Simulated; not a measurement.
## How much do the gradients of LaF3 depend on the method?

Cell: a computed structure from the Materials Project (it need not be an observed phase), taken as it stands.

Space group P-3c1 (No. 165); a = 7.1672, c = 7.3318 Å, γ = 120.00°.

| site | Wyckoff | site symmetry | x | y | z |
| --- | --- | --- | --- | --- | --- |
| La | 6f | .2. | 0.3418 | 0.3418 | 0.7500 |
| F7 | 2a | 32. | 0.0000 | 0.0000 | 0.7500 |
| F9 | 4d | 3.. | 0.3333 | 0.6667 | 0.8177 |
| F13 | 12g | 1 | 0.3119 | 0.9440 | 0.5814 |

One atom of each set is listed.

First run. All values are calculated (DFT, PBE, plane waves and PAW, scalar-relativistic, 420 eV cutoff, Γ-centred 4×4×3 k-points, Fermi–Dirac smearing 0.02 eV), not measured.

```tsv
site	V_zz (10²¹ V/m²)	η
La	-3.25	0.86
F7	-2.48	0.00
F9	-3.42	0.00
F13	-2.06	0.42
```

Second run. The same atoms and settings, except that the functional is r2SCAN and the cutoff is 500 eV.

Problem. What does the second run give?

Solution. 

```csv
site,V_zz,η,change of V_zz
La,-3.38,0.82,-0.13
F7,-1.99,0.00,+0.49
F9,-3.10,0.00,+0.32
F13,-1.82,0.33,+0.24
```

The largest change of V_zz is on F7, from -2.48 to -1.99. In per cent, |V_zz| changes by +4 on La, -20 to -9 on F (all sites that start above 0.5).

Without spin–orbit coupling (the program notes it for La) the gradients can shift by some per cent, and by up to a factor of two, as the program warns.

Timing: of two timed runs behind this (inputs of 24 atoms), the shorter took 43 s of wall time and the longer 80 s, on one thread of Arm Neoverse V1. Launch command: `dft run input.yaml --threads 1 --pin off --max-ram 3072MiB --backend cpu --events-out ev --progress --plain --runs-dir out`. The hosts were shared, so the times are rough. The program was a development build.
